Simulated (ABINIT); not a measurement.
# NbTe2: relaxation of cell and atoms with PBEsol

Crystal: NbTe2.

```
CELL_PARAMETERS angstrom
3.72046 0.00000 0.00000
-1.86023 3.22202 0.00000
0.00000 0.00000 7.14827
ATOMIC_POSITIONS crystal
Te 0.33333 0.66667 0.25437
Te 0.66667 0.33333 0.74563
Nb 0.00000 0.00000 0.00000
```

Measurements of this composition are mostly on another form, of space group No. 12.

```
Program                     : ABINIT 10.8.3 (patched build)
Task                        : relaxation of cell and atoms
Functional                  : PBEsol
Potentials or basis         : JTH PAW PBE v2.0
Cutoff                      : 435 eV
k mesh                      : 8 × 8 × 4
Occupations                 : fermi-dirac, width 0.05 eV
Spin                        : no spin polarisation
Cell freedom (optcell)      : 2
Cutoff smearing ecutsm (Ha) : 0.5
Optimiser (ionmov)          : 22
Force stop (Ha/bohr)        : 5e-05
Fine-grid cutoff            : 870.764 eV
```

```yaml
Relaxed_volume: 25.71 Å³/atom
Relaxed_cell: a = 3.638 Å, b = 3.638 Å, c = 6.731 Å, α = 90.00°, β = 90.00°, γ = 120.00°
Space_group_after_relaxing_to_0.05_Å: P-3m1 (No. 164)
Energy_gained_by_relaxing: 26.1 meV/atom
Ionic_steps: 16
Pressure_after_relaxing: 0.0 GPa
Band_gap_on_the_k_mesh: none (metal or under the smearing width)
Valence_electrons_inside_the_program's_atomic_spheres: Te 3.16; Nb 10.11
```

Step by step:
```
step  energy change (eV)  largest force (eV/Å)  pressure (GPa)  volume (Å³)
   1              0.0000                0.0960           -3.15        85.69
   2             -0.0150                0.0175           -2.42        84.87
   3             -0.0590                0.2021            0.17        80.33
   4             -0.0641                0.0959           -0.29        78.74
   5             -0.0659                0.0106           -0.16        79.09
   6             -0.0673                0.0275           -0.07        79.10
   7             -0.0723                0.1157            0.13        78.66
   8             -0.0764                0.1387            0.35        77.59
   9             -0.0721                0.0823           -1.27        78.47
  10             -0.0777                0.0893            0.34        77.16
  11             -0.0780                0.0579            0.30        77.06
  12             -0.0782                0.0223            0.20        76.99
  13             -0.0783                0.0083            0.12        77.02
  14             -0.0783                0.0033            0.00        77.12
  15             -0.0783                0.0014           -0.01        77.14
  16             -0.0783                0.0001            0.00        77.14
```

Final structure:
```
CELL_PARAMETERS angstrom
3.63782 0.00000 0.00000
-1.81891 3.15044 0.00000
0.00000 0.00000 6.73097
ATOMIC_POSITIONS crystal
Te 0.33333 0.66667 0.27219
Te 0.66667 0.33333 0.72781
Nb 0.00000 0.00000 0.00000
```

Levels at points of the mesh, in eV from the Fermi level:
```
           k point  band 9  band 10  band 11  band 12  band 13  band 14  band 15  band 16  band 17
(0.00, 0.00, 0.00)   -2.21    -0.74    -0.25     0.00     0.00     1.12     1.12     3.38     3.38
(0.50, 0.00, 0.00)   -3.42    -2.98    -2.46    -1.08    -0.88     1.52     1.78     2.85     3.98
(0.00, 0.00, 0.50)   -2.16    -2.16    -0.02    -0.02     0.57     0.79     0.79     3.96     3.96
(0.50, 0.00, 0.50)   -3.58    -2.69    -1.44    -1.32    -0.49     1.52     2.02     2.95     3.35
```

Wall time 10 min on 1 thread of Arm Neoverse V2, with other jobs on the host, peak memory 0.16 GiB.

Caveat: the PAW data sets were made with another functional, which shifts forces and pressure a little; this functional lacks dispersion, which binds the layers, so the pressure and a relaxed spacing across them are unreliable. The run has no spin-orbit coupling, so splittings on Te are missing.
